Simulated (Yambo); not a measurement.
Here is a Yambo 5.3.0 calculation.

File optics1.in:

```
optics
chi
Chimod= "HARTREE"
% BndsRnXd
 1 | 37 |
%
NGsBlkXd= 3 Ry
% LongDrXd
 0 | 1 | 0 |
%
% QpntsRXd
 1 | 1 |
%
% EnRngeXd
 0 | 20 | eV
%
% DmRngeXd
 0.1 | 0.1 | eV
%
ETStpsXd= 200
```

scf.in

```
&CONTROL
  calculation = 'scf'
  prefix = 'pwscf'
  outdir = './tmp'
  pseudo_dir = './pseudo'
/
&SYSTEM
  ibrav = 0
  nat = 3
  ntyp = 2
  ecutwfc = 58
  nbnd = 19
  occupations = 'smearing'
  smearing = 'fd'
  degauss = 0.00367493
  force_symmorphic = .true.
/
&ELECTRONS
  conv_thr = 6d-10
  electron_maxstep = 120
  mixing_beta = 0.5
/
ATOMIC_SPECIES
Hf   178.4900 Hf.upf
S     32.0600 S.upf
CELL_PARAMETERS angstrom
   3.6396641800    0.0000000000    0.0000000000
  -1.8198320900    3.1520416411    0.0000000000
   0.0000000000    0.0000000000    6.0555624700
ATOMIC_POSITIONS crystal
Hf     0.0000000000    0.0000000000    0.0000000000
S      0.3333333333    0.6666666667    0.2360479500
S      0.6666666667    0.3333333333    0.7639520500
K_POINTS automatic
12 12 8 0 0 0
```

The input nscf.in:

```
&CONTROL
  calculation = 'nscf'
  prefix = 'pwscf'
  outdir = './tmp'
  pseudo_dir = './pseudo'
/
&SYSTEM
  ibrav = 0
  nat = 3
  ntyp = 2
  ecutwfc = 58
  nbnd = 42
  occupations = 'fixed'
  force_symmorphic = .true.
/
&ELECTRONS
  conv_thr = 1d-08
  diago_full_acc = .true.
  diago_thr_init = 1d-06
/
ATOMIC_SPECIES
Hf   178.4900 Hf.upf
S     32.0600 S.upf
CELL_PARAMETERS angstrom
   3.6396641800    0.0000000000    0.0000000000
  -1.8198320900    3.1520416411    0.0000000000
   0.0000000000    0.0000000000    6.0555624700
ATOMIC_POSITIONS crystal
Hf     0.0000000000    0.0000000000    0.0000000000
S      0.3333333333    0.6666666667    0.2360479500
S      0.6666666667    0.3333333333    0.7639520500
K_POINTS automatic
12 12 8 0 0 0
```

Potentials or basis: PseudoDojo 0.4.1 SR PBE standard.

The run is started by

```sh
$ OMP_NUM_THREADS=1 pw.x -in scf.in > scf.out
$ OMP_NUM_THREADS=1 pw.x -in nscf.in > nscf.out
$ cd tmp/pwscf.save; p2y; mv SAVE ../..; cd ../..
$ OMP_NUM_THREADS=1 yambo
$ OMP_NUM_THREADS=1 yambo -F optics1.in -J optics1 -C optics1_out
```

(1) Estimate the absorption peak.

(2) Estimate the electronic dielectric constant along the field.

(3) What does it give for the band gap on the k mesh, mean-field level?

(4) Estimate the electronic dielectric constant along the field, independent particles.

Answers

(1) 2.61 eV.

(2) 9.20.

(3) 1.22 eV, indirect (least direct gap 1.96 eV).

(4) 10.23.

Caveat: these spectra lack excitons; spin-orbit coupling is left out, which moves the levels of the heavy elements.

**Measured values to compare with.**

From “Stress-Tuned Optical Transitions in Layered 1T-MX2 (M=Hf, Zr, Sn; X=S, Se) Crystals”, 2022, pmc:9565717, for a bulk crystal of HfS2: band gap 1.96 eV (indirect).

Measured gap of HfS2: 1.96 eV (indirect; quoted in “Stress-Tuned Optical Transitions in Layered 1T-MX2 (M=Hf, Zr, Sn; X=S, Se) Crystals”, 2022, pmc:9565717). This calculation gives 1.22 eV (-0.74 eV). Spin-orbit coupling on Hf is left out. The value is that of PBE on a finite k mesh, which can miss the band edges, without temperature or zero-point motion. Semilocal functionals fall short of measured gaps as a rule. The cell is a database's relaxed one, not the measured one, which moves gaps too.

Time and hardware: the Yambo run behind this (3 atoms in its input) took 33 s on one thread of Arm Neoverse V2. The host was shared with other jobs. The ground-state run before it isn't counted.
